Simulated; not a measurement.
Input and command of a calculation (plane waves; scalar-relativistic PAW potentials unless the input names others):

```yaml
crystal:
  lattice:
    - [4.1798687708, 0.0, 0.0]
    - [0.0, 4.1798687708, 0.0]
    - [0.0, 0.0, 4.1798687708]
  atoms:
    - { symbol: W, position: [0.5, 0.5299052451, 0.0] }
    - { symbol: W, position: [0.0, 0.5299052451, 0.5] }
    - { symbol: W, position: [0.5, 0.0299052451, 0.5] }
    - { symbol: "N", position: [0.5, 0.5, 0.5] }
    - { symbol: "N", position: [0.5, 0.0, 0.0] }
    - { symbol: "N", position: [0.0, 0.5, 0.0] }
    - { symbol: "N", position: [0.0, 0.0, 0.5] }
basis:
  ecutwfc: 420
kpoints:
  mp_grid: { grid: [10, 10, 10] }
hamiltonian:
  xc: pbesol
scf:
  occupations: { method: fermi_dirac, width: 0.3 }
  n_extra_bands: 0
  max_iter: 60
output:
  forces: true
  eigenvalues: true
  stress: true
```

```bash
dft run input.yaml --threads 2 --pin off --max-ram 5120MiB --backend cpu --events-out ev --progress --plain --runs-dir out
```

Q: What will the program do with this input?

A: The program refuses it, because of too few bands (scf.n_extra_bands: not typed → 0). Also changed, but not at fault: scf.occupations: {"method": "gaussian", "width": 0.15} → {"method": "fermi_dirac", "width": 0.3}. With the sound run's settings it is accepted.

Abridged log:
```
Error: inconsistent input (scf.n_extra_bands, scf.occupations.method): n_bands = 31 leaves no empty band above the 31 bands per channel that the deck's 62 electrons occupy, and the occupations search for the Fermi level (a smearing at a finite width, or tetrahedra): a level found among occupied bands alone can fill a metal as an insulator; raise scf.n_extra_bands until at least 32 bands are solved (omitted, it auto-derives to 41) (see scf.n_extra_bands in the input reference)
```

Cost: 1 run of about 0.005 core-minutes, on Intel Xeon Processor @ 2.70GHz (shared hosts).